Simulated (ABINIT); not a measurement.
Runs of ABINIT 10.8.3 (patched build) on TaC. The structure is cubic, space group Fm-3m (No. 225). Conventional cell: a = 4.446 Å, b = 4.446 Å, c = 4.446 Å, α = 90.00°, β = 90.00°, γ = 90.00°. Around Ta (site symmetry m-3m) lie 6 C at 2.22 Å. Around C (site symmetry m-3m) lie 6 Ta at 2.22 Å. 

| task | level | potentials or basis | spin | k mesh | cutoff (eV) | fine-grid cutoff | mesh quality | gap on the mesh (eV) | pressure (GPa) |
| --- | --- | --- | --- | --- | --- | --- | --- | --- | --- |
| band structure | HCTH407 | JTH PAW PBE v2.0 | SOC, no magnetisation | 10 × 10 × 10 | 517 | 1034.03 eV | not flagged | none | -4.4 |
| band structure | LDA | JTH PAW LDA v2.0 | off | 10 × 10 × 10 | 544 | 1088.46 eV | not flagged | none | -8.3 |
| single point | PBEsol | JTH PAW PBE v2.0 | off | 13 × 13 × 13 | 517 | 1034.03 eV | not flagged | none | -1.2 |
| single point | LDA | JTH PAW LDA v2.0 | off | 6 × 6 × 6 | 544 | 1088.46 eV | coarse | none | (a) |

Alike in all rows: cell as given; smearing fermi-dirac 0.05 eV.

Fill in the values left out.

(a) -8.4.

Caveats: some runs use coarse meshes; the PAW data sets were made with another functional, which shifts forces and pressure a little (some runs); spin-orbit coupling is left out, which moves the levels of the heavy elements (some runs).

A k mesh can miss the band edges, and rows without SOC leave out spin-orbit coupling on Ta.

A gap of «none» marks a metal or a gap under the smearing width.

Wall times with 2 atoms in the input: LDA single point, 4.6 s; LDA band structure, 24 s; PBEsol single point, 26 s; HCTH407 band structure with spin-orbit coupling, 2.7 min. They ran on one thread of Arm Neoverse V2. Launch command: `abinit run.abi > log 2>&1`. Each time covers all that its run computed. The hosts were shared with other jobs.
